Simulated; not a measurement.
Runs of the program on ThP. It takes space group Fm-3m (No. 225, cubic). Conventional cell: a = 5.824 Å, b = 5.824 Å, c = 5.824 Å, α = 90.00°, β = 90.00°, γ = 90.00°. Th (site symmetry m-3m) has 6 P at 2.91 Å as nearest neighbours. P (site symmetry m-3m) is surrounded by 6 Th at 2.91 Å.

```tsv
level	U	hubbard projectors	double counting	gap on the mesh (eV)	pressure (GPa)	relaxed volume (Å³/atom)
PBE+U	Th f U = 6 eV	ortho-atomic (the default)	fll (the default)	none	0.0	(a)
PBE+U	Th f U = 8 eV	ortho-atomic (the default)	fll (the default)	none	0.0	(b)
PBE+U	Th f U = 5 eV	ortho-atomic (the default)	fll (the default)	none	0.0	25.76
PBE+U	Th f U = 4 eV	ortho-atomic (the default)	fll (the default)	none	0.0	25.62
PBE	-	-	-	none	0.0	25.13
```

Alike in all rows: task relaxation of cell and atoms; potentials or basis built-in PAW; no spin polarisation; cell relaxed; k mesh 8 × 8 × 8; cutoff (eV) 420; smearing fermi-dirac 0.05 eV.

Q: Estimate the missing entries.

A: (a) 25.89; (b) 26.15.

Caveats: the plane-wave basis is chosen anew once the cell has moved, so the energies of steps on either side of that aren't comparable; spin-orbit coupling is left out, which moves the levels of the heavy elements; the magnetic or orbital state may not be the lowest (some runs); U without spin polarisation on a metal has little footing (some runs); the U is typed as a test and isn't derived for this compound (some runs).

A k mesh can miss the band edges, and the runs leave out spin-orbit coupling on Th.

A gap of «none» marks a metal or a gap under the smearing width.

Wall times with 2 atoms in the input: PBE cell relaxation, 4.6 s; PBE+U cell relaxation (4 runs), 6.7 to 7.8 s each. They ran on 2 threads of Arm Neoverse V1. Launch command: `dft run input.yaml --threads 2 --pin off --max-ram 5632MiB --backend cpu --events-out ev --progress --plain --runs-dir out`. Each time covers all that its run computed. The hosts were shared, so the times are rough. The program was a development build.
